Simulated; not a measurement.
Runs of the program on K. The structure is cubic, space group Im-3m (No. 229). The conventional cell has a = 5.395 Å, b = 5.395 Å, c = 5.395 Å, α = 90.00°, β = 90.00°, γ = 90.00°.

| task | level | potentials or basis | cell | cutoff (eV) | smearing | points for each segment of the path | gap on the mesh (eV) | pressure (GPa) | relaxed volume (Å³/atom) |
| --- | --- | --- | --- | --- | --- | --- | --- | --- | --- |
| density of states | rPW86-PBE+D4 | NC | as given | 850 | fermi-dirac 0.01 eV | - | none | -0.5 | - |
| relaxation of cell and atoms | revPBE | built-in PAW | relaxed | 420 | fermi-dirac 0.05 eV | - | none | 0.0 | (b) |
| band structure | PBE | built-in PAW earlier set | as given | 420 | fermi-dirac 0.05 eV | 14 | none | -0.2 | - |
| single point | BPBE+D3(BJ) | SSSP efficiency PAW | as given | 816 | fermi-dirac 0.025 eV | - | none | -0.7 | - |
| relaxation of cell and atoms | r2SCAN | built-in PAW | relaxed | 500 | fermi-dirac 0.05 eV | - | none | 0.0 | (a) |
| band structure | PBE | SPMS NC | as given | 354 | fermi-dirac 0.05 eV | 14 | none | -0.2 | - |
| relaxation of cell and atoms | PBEsol+D3(BJ)+ATM | built-in PAW | relaxed | 420 | fermi-dirac 0.05 eV | - | none | 0.0 | 65.58 |

Alike in all rows: no spin polarisation; k mesh 7 × 7 × 7.

Task: Estimate the missing entries.

Result: (a) 76.33; (b) 78.52.

Caveats: the potentials were made for another functional, which shifts forces and pressure (some runs); pairwise dispersion overbinds metals, which lowers pressure and volume (some runs); the plane-wave basis is chosen anew once the cell has moved, so the energies of steps on either side of that aren't comparable (some runs); the PAW data sets come from PBE, with cores solved anew for the run's functional, which leaves a small shift of forces and pressure (some runs); the density of states is complete only up to the lowest level of the last band computed (some runs); the volume moved by over 15 % (some runs).

A k mesh can miss the band edges.

A gap of «none» marks a metal or a gap under the smearing width.

Not every run made on this cell is shown here.

Cost: 7 timed runs behind this took 1.3 to 6.1 s of wall time each (median 1.7 s), on 1 to 2 threads of various Arm Neoverse and Intel Xeon processors. For example: revPBE cell relaxation, 1.3 s on 2 threads; PBE band structure (2 runs), 1.3 to 1.6 s each on 2 threads; BPBE+D3(BJ) single point, 1.7 s on 2 threads; r2SCAN cell relaxation, 6.1 s on 2 threads. Launch command of the longest: `dft run input.yaml --threads 2 --pin off --max-ram 5632MiB --backend cpu --events-out ev --progress --plain --runs-dir out`. Each time covers all that its run computed. The hosts were shared with other jobs. The program was a development build.
